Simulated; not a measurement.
Clamped-ion strain scan in Al$_{2}$O$_{3}$

These are results of DFT PBE+D3(BJ), scalar-relativistic, plane waves, PAW, not measurements. The runs took a 420 eV cutoff, a Γ-centred 12×12×4 mesh and Gaussian smearing (0.05 eV). No spin polarisation. Energies are free energies at this smearing, counted from the undisturbed cell; pressure is positive in compression.

The starting cell (as given, not relaxed at this level; it stands at -2.9 GPa; this form isn't the usual structure):

```
CELL_PARAMETERS angstrom
3.01748 0.00000 0.00000
-1.50874 2.61322 0.00000
0.00000 0.00000 7.57464
ATOMIC_POSITIONS crystal
Al 0.00000 0.00000 0.27795
Al 0.00000 0.00000 0.72205
O 0.33333 0.66667 0.19945
O 0.66667 0.33333 0.80055
O 0.00000 0.00000 0.50000
```

The cell is strained by ε times the Voigt pattern (0, 0, 0, 0, 0, 1) (xx, yy, zz, yz, xz, xy; engineering shear) with fractional coordinates fixed.

| ε | ΔE (meV/atom) | stress summed along the pattern (GPa, tension positive) | pressure (GPa) | gap on the mesh (eV) |
| --- | --- | --- | --- | --- |
| -0.0400 | 7.0 | -4.73 | -2.7 | 2.22 |
| -0.0200 | 1.7 | -2.36 | -2.8 | 2.26 |
| 0.0000 | 0.0 | 0.00 | -2.9 | 2.30 |
| 0.0100 | 0.4 | 1.18 | -2.9 | 2.28 |
| 0.0300 | ? | ? | -2.8 | 2.24 |

Question: Give the withheld values.

Answer: ΔE (meV/atom) at ε = 0.0300: 3.9; stress summed along the pattern (GPa, tension positive) at ε = 0.0300: 3.55.

Cost: 5 of the runs behind this (PBE+D3(BJ) single point; inputs of 5 atoms) took 2.9 to 12 s of wall time each (median 12 s), on one thread (processor not recorded). The program was a development build.
